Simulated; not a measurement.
The same calculation of Ta3O7F, space group Cmmm as a Python script and as an input file (the DFT code, driven from Python).

Script `ta3o7f_scf.py`:
```python
from pathlib import Path
import warnings

import dft
import numpy as np


def main() -> None:
    warnings.simplefilter("ignore", dft.DeckWarning)

    structure = (
        dft.Lattice.from_parameters(6.258697, 6.258697, 3.847926, alpha=90.0, beta=90.0, gamma=117.99309)
        .atom("Ta", (0.0, 0.0, 0.0))
        .atom("Ta", (0.697828, 0.302172, 0.0))
        .atom("Ta", (0.302172, 0.697828, 0.0))
        .atom("O", (0.337616, 0.044847, 0.0))
        .atom("O", (0.044847, 0.337616, 0.0))
        .atom("O", (0.0, 0.0, 0.5))
        .atom("O", (0.684903, 0.315097, 0.5))
        .atom("O", (0.315097, 0.684903, 0.5))
        .atom("O", (0.662384, 0.955153, 0.0))
        .atom("O", (0.955153, 0.662384, 0.0))
        .atom("F", (0.5, 0.5, 0.0))
    )

    calc = (
        structure.calculation()
        .functional("pbesol", dispersion="d3bj")
        .kpoints(3, 3, 5)
        .occupations("fixed")
        .compute(forces=True, band_table=True, stress=True, density=True, potential=True, electron_localization_function=True, output_files={"volumetric_format": "npy"})
    )
    session = calc.session()
    planned = session.plan(threads=1)
    out = planned.execute()
    rep = out.report

    n_atoms = len(rep["lattice"]["sites"])
    print("F =", round(rep["free_energy_ev"], 4), "eV for", n_atoms, "atoms")
    print("E(sigma -> 0) =", round(rep["energy_sigma0_ev"], 4), "eV, TS =", round(rep["entropy_ts_ev"], 5), "eV")
    print("closed by", rep["closed_by"], "after", rep["n_iterations"], "iterations")

    print("forces (eV/A)")
    for site, force in zip(out.lattice.sites, rep["forces_ev_ang"]):
        print(f"  {site.symbol:2s} {force[0]:9.4f} {force[1]:9.4f} {force[2]:9.4f}")

    print("band  energy (eV)  occupation, at k =", rep["kpoints_frac"][0])
    for band, (e, occ) in enumerate(zip(rep["eigenvalues_ev"][0], rep["occupations"][0]), start=1):
        print(f"{band:4d} {e:12.4f} {occ:9.4f}")

    sigma = rep["stress_gpa"]
    voigt = [sigma[0][0], sigma[1][1], sigma[2][2], sigma[1][2], sigma[0][2], sigma[0][1]]
    print("stress xx yy zz yz xz xy (GPa):", " ".join(f"{s:.3f}" for s in voigt))
    print("P =", round(10 * float(np.mean(voigt[:3])), 2), "kbar")

    folder = Path(out.write_results("fields"))
    for name in sorted(p.name for p in folder.glob("*.npy")):
        field = np.load(folder / name)
        print(f"{name:16s} {str(field.shape):16s} min {field.min():10.4f}  mean {field.mean():10.4f}  max {field.max():10.4f}")

    print("energy terms (eV)")
    for term, value in rep["components"].items():
        if abs(value) > 1e-9:
            print(f"  {term:26s} {value:16.5f}")


if __name__ == "__main__":
    main()
```

`python ta3o7f_scf.py` gives:
```text
F = -34159.5197 eV for 11 atoms
E(sigma -> 0) = -34159.5197 eV, TS = 0.0 eV
closed by deck_thresholds after 9 iterations
forces (eV/A)
  Ta    0.0000   -0.0000    0.0000
  Ta    0.0862   -0.0518   -0.0000
  Ta   -0.0862    0.0518    0.0000
  O     0.0128    0.0079   -0.0000
  O     0.0010    0.0150    0.0000
  O     0.0000    0.0000    0.0000
  O    -0.0105    0.0063   -0.0000
  O     0.0105   -0.0063    0.0000
  O    -0.0128   -0.0079    0.0000
  O    -0.0010   -0.0150   -0.0000
  F     0.0000    0.0000    0.0000
band  energy (eV)  occupation, at k = [0.0, 0.0, 0.0]
   1     -59.4536    2.0000
   2     -59.4473    2.0000
   3     -59.2175    2.0000
   4     -26.1584    2.0000
   5     -26.0971    2.0000
   6     -26.0705    2.0000
   7     -25.9159    2.0000
   8     -25.9011    2.0000
   9     -25.8819    2.0000
  10     -25.8460    2.0000
  11     -25.8143    2.0000
  12     -25.6576    2.0000
  13     -14.0432    2.0000
  14     -10.0772    2.0000
  15      -8.8012    2.0000
  16      -8.6641    2.0000
  17      -8.6576    2.0000
  18      -8.5063    2.0000
  19      -8.3305    2.0000
  20      -8.3212    2.0000
  21       1.3734    2.0000
  22       1.7167    2.0000
  23       2.7786    2.0000
  24       3.9248    2.0000
  25       4.0853    2.0000
  26       4.1878    2.0000
  27       4.5246    2.0000
  28       4.5695    2.0000
  29       5.3122    2.0000
  30       5.4402    2.0000
  31       5.5880    2.0000
  32       6.2805    2.0000
  33       6.4033    2.0000
  34       6.7996    2.0000
  35       6.8463    2.0000
  36       6.9242    2.0000
  37       6.9430    2.0000
  38       6.9968    2.0000
  39       7.0147    2.0000
  40       7.1442    2.0000
  41       7.4235    2.0000
  42       7.5893    2.0000
  43       7.8139    2.0000
  44       7.8476    2.0000
  45      11.1541    0.0000
  46      11.4888    0.0000
  47      11.6543    0.0000
  48      11.8315    0.0000
  49      12.0672    0.0000
  50      12.4879    0.0000
  51      12.8300    0.0000
  52      13.6317    0.0000
  53      13.9744    0.0000
  54      13.9757    0.0000
  55      15.0829    0.0000
stress xx yy zz yz xz xy (GPa): -4.264 -3.847 -3.189 -0.000 0.000 0.393
P = -37.67 kbar
elf.npy          (45, 45, 27)     min     0.0025  mean     0.3104  max     0.8378
rho.npy          (45, 45, 27)     min     0.0073  mean     0.6612  max    13.7157
v_es.npy         (45, 45, 27)     min   -87.9817  mean     4.7459  max    15.6684
v_tot.npy        (45, 45, 27)     min  -117.0656  mean    -6.1930  max    13.0740
energy terms (eV)
  e_band                           -719.42773
  e_kinetic                        2516.80412
  e_local                         -5916.51313
  e_nonlocal                        461.67204
  e_hartree                        2120.54677
  e_xc                            -1234.36607
  e_vxc                           -1360.36387
  e_paw                          -26078.54074
  e_vpaw                           -662.14035
  e_augmentation_tail                 0.01964
  e_ewald                         -6028.16954
  e_disp                             -1.90321
  e_core_change                       0.93040
```

`input.yaml`:
```yaml
crystal:
  lattice: { a: 6.258697, b: 6.258697, c: 3.847926, alpha: 90.0, beta: 90.0, gamma: 117.99309 }
  atoms:
    - { symbol: Ta, position: [0.0, 0.0, 0.0] }
    - { symbol: Ta, position: [0.697828, 0.302172, 0.0] }
    - { symbol: Ta, position: [0.302172, 0.697828, 0.0] }
    - { symbol: O, position: [0.337616, 0.044847, 0.0] }
    - { symbol: O, position: [0.044847, 0.337616, 0.0] }
    - { symbol: O, position: [0.0, 0.0, 0.5] }
    - { symbol: O, position: [0.684903, 0.315097, 0.5] }
    - { symbol: O, position: [0.315097, 0.684903, 0.5] }
    - { symbol: O, position: [0.662384, 0.955153, 0.0] }
    - { symbol: O, position: [0.955153, 0.662384, 0.0] }
    - { symbol: F, position: [0.5, 0.5, 0.0] }
kpoints:
  mp_grid: { grid: [3, 3, 5] }
hamiltonian:
  xc: pbesol
  dispersion: d3bj
scf:
  occupations: { method: fixed }
output:
  write_density: true
  write_potential: true
  volumetric_format: npy
  elf: true
  forces: true
  stress: true
  eigenvalues: true
```

On the command line:
```console
$ dft run input.yaml --threads 1 --pin off --max-ram 3072MiB --backend cpu --events-out ev --progress --plain --runs-dir out
Engine: dft, x86_64-unknown-linux-gnu
Pseudopotentials: kind: paw
Pseudopotential: Ta, paw, valence charge 13, recommended cutoff 420 eV (normal), Ta.paw
Pseudopotential: O, paw, valence charge 6, recommended cutoff 420 eV (normal), O.paw
Pseudopotential: F, paw, valence charge 7, recommended cutoff 420 eV (normal), F.paw
Functional definition: PBEsol
  exchange = pbesol_x
  correlation = pbesol_c
Crystal: 11 atoms, lattice volume = 133.094 Å³
Basis set: ecut = 420 eV, 2623 PW (Γ), exchange–correlation on 90×90×54 points (8 copies of the dense FFT grid, shifted against one another)
Bands: 55, of which v1, the nominal top of the filled ones, is band 44 counted from 1 (43 counted from 0)
Symmetry: 8 space group operations
Space group: Cmmm (ITA 65), of the structure as read, at distance tolerance 5.1e-5 Å
k-points: 12 of 45
Non-local potential: Ta, projectors of the file, l = 0: 3, l = 1: 2, l = 2: 2, l = 3: 1
Non-local potential: O, projectors of the file, l = 0: 2, l = 1: 2, l = 2: 1
Non-local potential: F, projectors of the file, l = 0: 2, l = 1: 2, l = 2: 1
PAW form: soft (Blöchl's): semilocal exchange-correlation on the pseudo side does not see the compensation charge
PAW frozen core: Ta, regenerated for the run's functional, and the local potential with it (the file was generated under x = pbe(κ = 0.804, μ = 0.2195149727645171), c = pbe(β = 0.06672455060314922))
PAW frozen core: O, regenerated for the run's functional, and the local potential with it (the file was generated under x = pbe(κ = 0.804, μ = 0.2195149727645171), c = pbe(β = 0.06672455060314922))
PAW frozen core: F, regenerated for the run's functional, and the local potential with it (the file was generated under x = pbe(κ = 0.804, μ = 0.2195149727645171), c = pbe(β = 0.06672455060314922))
PAW one-centre angular grid: Ta, 590 points (default); XC on 64 Gauss nodes
PAW one-centre angular grid: O, 110 points (default); XC on 64 Gauss nodes
PAW one-centre angular grid: F, 110 points (default); XC on 64 Gauss nodes
Initial density: superposition of atomic densities (neutral atoms: chi_scale 0, normalization atom), corrected by the library's trained network
Initial wavefunctions: pseudopotential atomic-orbital guess
Functional: x = pbesol(κ = 0.804, μ = 0.12345679012345678), c = pbesol(β = 0.046)
SCF iter   1: F=—  HF=-34159.610369 eV  |F-HF|=—  |Δ(HF+E_count)|=         —  Δρ=1.88e-2  dr2=3.94e-1  ethr=1.77e-3  ⟨swp⟩=4.9  Hψ=2341  notcnv=0  defer=99
preconditioner: auto → Resta (q_TF=auto, 2.547 Å⁻¹)  ε∞=5.9  [insulator: Δε(μ)=2.234 eV  Ē_g=11.676 eV  n_scr=36 (ndim 8)  ℏωp=25.7 eV  f_vac=0.101  ε∞_Penn≈5.9]
SCF iter   2: F=—  HF=-34159.523567 eV  |F-HF|=—  |Δ(HF+E_count)|=   8.68e-2  Δρ=4.68e-3  dr2=2.31e-2  ethr=4.48e-4  ⟨swp⟩=2.0  Hψ=1123  notcnv=0  defer=92
SCF iter   3: F=—  HF=-34159.519914 eV  |F-HF|=—  |Δ(HF+E_count)|=   3.65e-3  Δρ=1.75e-3  dr2=3.43e-3  ethr=2.63e-5  ⟨swp⟩=2.0  Hψ=972  notcnv=0  defer=107
SCF iter   4: F=—  HF=-34159.520193 eV  |F-HF|=—  |Δ(HF+E_count)|=   2.79e-4  Δρ=8.44e-4  dr2=8.96e-4  ethr=3.89e-6  ⟨swp⟩=2.0  Hψ=923  notcnv=0  defer=108
SCF iter   5: F=—  HF=-34159.520094 eV  |F-HF|=—  |Δ(HF+E_count)|=   9.94e-5  Δρ=2.11e-4  dr2=6.31e-5  ethr=1.02e-6  ⟨swp⟩=2.0  Hψ=962  notcnv=0  defer=79
SCF iter   6: F=—  HF=-34159.519724 eV  |F-HF|=—  |Δ(HF+E_count)|=   3.70e-4  Δρ=9.06e-5  dr2=1.10e-5  ethr=7.17e-8  ⟨swp⟩=2.0  Hψ=1010  notcnv=0  defer=42
SCF iter   7: F=—  HF=-34159.519726 eV  |F-HF|=—  |Δ(HF+E_count)|=   2.72e-6  Δρ=4.65e-5  dr2=2.56e-6  ethr=1.25e-8  ⟨swp⟩=2.0  Hψ=1003  notcnv=0  defer=42
SCF iter   8: F=—  HF=-34159.519727 eV  |F-HF|=—  |Δ(HF+E_count)|=   5.20e-7  Δρ=1.23e-5  dr2=1.75e-7  ethr=2.91e-9  ⟨swp⟩=2.0  Hψ=996  notcnv=0  defer=42
SCF iter   9: F=-34159.519727 eV  HF=-34159.519727 eV  |F-HF|=1.26e-9  |Δ(HF+E_count)|=   1.37e-7  Δρ=4.63e-6  dr2=2.67e-8  ethr=1.14e-10  ⟨swp⟩=16.2  Hψ=4901  notcnv=0
SCF 1 converged in 9 iterations: F = -34159.519727 eV  dr2 = 2.67e-8
  greatest PAW one-centre occupation: 1.000 electrons in one spin orbital (limit 2), on the Ta atom at site 2 (counted from 0), in its partial waves of l = 0
SCF converged after 9 iterations
Free energy (F): -34159.519727 eV
Harris-Foulkes:  -34159.519727 eV  (|F-HF|=1.26e-9)
Internal energy: -34159.519727 eV  (E = F + TS)
E sigma→0 (E₀):  -34159.519727 eV
Fermi energy:    8.284993 eV
--- Per-component energies (eV) ---
  E_band       = -719.427732
  E_kinetic    = 2516.804117
  E_local      = -5916.513134  (includes V_loc(G=0)·N_el)
  E_nonlocal   = 461.672044
  E_hartree    = 2120.546769
  E_xc         = -1234.366067
  E_vxc        = -1360.363866  (∫ρ·V_xc dr)
  E_paw        = -26078.540745  (= ΣΔE_a)
  E_vpaw       = -662.140347  (= ΣTr[D̂ρ^β])
  E_aug_tail   = 0.019642  (compensation charges beyond the density's cutoff)
  E_ewald      = -6028.169542
  E_disp       = -1.903209  (pairwise vdW)
  E_core_change = 0.930397  (= ΣΔE_core)
  E_smearing   = -0.000000  (= −TS)
  E_closure    = -0.000000  (closes the sum)
  Σ components = -34159.519727   (vs F -34159.519727, Δ=0.00e0)
--- Forces (eV/Å), atoms counted from 1 ---
  atom   1  Ta     0.00000000    -0.00000000     0.00000000
  atom   2  Ta     0.08622643    -0.05181715    -0.00000000
  atom   3  Ta    -0.08622643     0.05181715     0.00000000
  atom   4  O      0.01278366     0.00793023    -0.00000000
  atom   5  O      0.00100222     0.01501020     0.00000000
  atom   6  O      0.00000000     0.00000000     0.00000000
  atom   7  O     -0.01054242     0.00633539    -0.00000000
  atom   8  O      0.01054242    -0.00633539     0.00000000
  atom   9  O     -0.01278366    -0.00793023     0.00000000
  atom  10  O     -0.00100222    -0.01501020    -0.00000000
  atom  11  F      0.00000000     0.00000000     0.00000000
  max |Σ_I F_I| component: 1.39e-17 eV/Å
--- Stress (GPa, compression-positive) ---
       -4.264174       0.392755       0.000000
        0.392755      -3.846632      -0.000000
        0.000000      -0.000000      -3.188802
  P = ⅓ Tr σ = -3.7665 GPa (-37.665 kbar)
--- Band table (eV; the first three rows and the last of 12) ---
  k-point 0: bands = ["-59.4536", "-59.4473", "-59.2175", "-26.1584", "-26.0971", "-26.0705", "-25.9159", "-25.9011", "-25.8819", "-25.8460", "-25.8143", "-25.6576", "-14.0432", "-10.0772", "-8.8012", "-8.6641", "-8.6576", "-8.5063", "-8.3305", "-8.3212", "1.3734", "1.7167", "2.7786", "3.9248", "4.0853", "4.1878", "4.5246", "4.5695", "5.3122", "5.4402", "5.5880", "6.2805", "6.4033", "6.7996", "6.8463", "6.9242", "6.9430", "6.9968", "7.0147", "7.1442", "7.4235", "7.5893", "7.8139", "7.8476", "11.1541", "11.4888", "11.6543", "11.8315", "12.0672", "12.4879", "12.8300", "13.6317", "13.9744", "13.9757", "15.0829"]
  k-point 1: bands = ["-59.4533", "-59.4471", "-59.2173", "-26.1562", "-26.0949", "-26.0685", "-25.9598", "-25.9442", "-25.8799", "-25.8441", "-25.8124", "-25.7021", "-14.0381", "-10.0251", "-8.7913", "-8.3254", "-8.3125", "-8.2334", "-8.1847", "-8.0362", "1.3861", "1.7324", "2.7934", "3.9257", "4.1068", "4.1293", "4.1969", "4.3839", "4.4637", "4.7432", "4.9851", "5.3688", "5.4225", "5.5378", "6.0068", "6.4136", "6.7174", "6.8410", "7.1846", "7.2897", "7.3700", "7.6046", "7.7254", "7.8389", "11.8538", "12.2477", "12.2961", "12.4097", "12.8227", "13.0680", "13.3238", "13.7820", "14.0095", "14.0321", "15.5704"]
  k-point 2: bands = ["-59.4530", "-59.4467", "-59.2169", "-26.1528", "-26.0915", "-26.0654", "-26.0294", "-26.0127", "-25.8768", "-25.8411", "-25.8095", "-25.7727", "-14.0302", "-9.9670", "-8.7750", "-8.3060", "-8.2982", "-7.3845", "-7.2900", "-7.1150", "1.4061", "1.7548", "2.8245", "2.9085", "3.0119", "3.1340", "3.6632", "3.7185", "3.9193", "4.1059", "4.1651", "4.2903", "4.6268", "4.6394", "5.2307", "6.0656", "6.2227", "6.5320", "7.0609", "7.1834", "7.1889", "8.0208", "8.0345", "8.2108", "11.9408", "13.5219", "13.8656", "13.9113", "13.9303", "14.0171", "14.0246", "14.2880", "14.2997", "14.5770", "15.6669"]
  k-point 11: bands = ["-59.4528", "-59.4469", "-59.2170", "-26.1481", "-26.1087", "-26.0417", "-26.0284", "-26.0134", "-25.8613", "-25.8401", "-25.8383", "-25.7730", "-14.0081", "-9.6818", "-8.7782", "-8.7745", "-8.3120", "-7.3646", "-7.2997", "-7.1235", "1.8529", "2.6787", "2.6994", "2.9322", "2.9755", "3.1126", "3.2321", "3.4059", "3.5172", "4.1839", "4.1841", "4.6600", "5.1409", "5.3016", "5.5397", "5.8636", "5.9409", "6.0762", "6.4892", "6.8987", "7.1985", "7.4651", "7.9450", "8.2850", "11.7396", "13.2765", "13.5354", "13.5822", "13.7204", "13.9171", "14.0284", "14.3102", "14.8672", "15.2643", "15.8040"]
```

Absolute energies stand on the zero of these potentials, so only differences at equal settings mean something. A total without «per atom» is that of the cell as typed. No spin polarisation was allowed. The energy terms are those on the plane-wave grid, with the one-centre PAW part apart; e_band, e_vxc and e_vpaw aren't summands of the total. The fields are valence quantities on the plane-wave grid; their values near the nuclei depend on the potentials. This cell is a computed structure, which may not be the phase found in nature. Gaps and levels are Kohn-Sham values on a finite set of k-points, without spin-orbit coupling. Cost: roughly 7 core-seconds.

(Lines on the test bed's own set-up are left out of the output.)
